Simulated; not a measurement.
The system is AlN.

```
Al N
1.0
     0.00000    2.18399    2.18399
     2.18399    0.00000    2.18399
     2.18399    2.18399    0.00000
Al N
1 1
Direct
  0.00000 0.00000 0.00000
  0.25000 0.25000 0.25000
```

Measurements of this composition are mostly on another form, of space group No. 186.

Base run:

| Item | Value |
| --- | --- |
| Program | unnamed code |
| Functional | r2SCAN |
| Potentials or basis | all-electron LAPW, scalar-relativistic |
| Cutoff | 378 eV |
| Density cutoff | 1511 eV |
| Basis error allowed | 0.001 eV/atom |
| k mesh | 10 × 10 × 10 |
| Occupations | fermi-dirac, width 0.05 eV |
| Spin | no spin polarisation |

Its results: band gap on the k mesh 3.94 eV, indirect (least direct gap 4.88 eV); pressure 0.3 GPa.

Task: The run is repeated on the same cell with these changes: functional from r2SCAN to PBEsol. What comes out?

Result: Band gap on the k mesh 3.19 eV, indirect (least direct gap 4.13 eV); pressure 1.2 GPa.

r2SCAN gives the wider gap, since meta-GGAs in the generalised Kohn-Sham scheme recover part of the derivative discontinuity.

Not every run made on this cell is shown here.

Wall-clock times with 2 atoms in the input: PBEsol band structure, 3.2 s on one thread of AMD EPYC 9R45 (Zen 5); r2SCAN band structure, 11 s on one thread of Arm Neoverse V2. Each time covers all that its run computed. The hosts were shared with other jobs. The program was a development build.
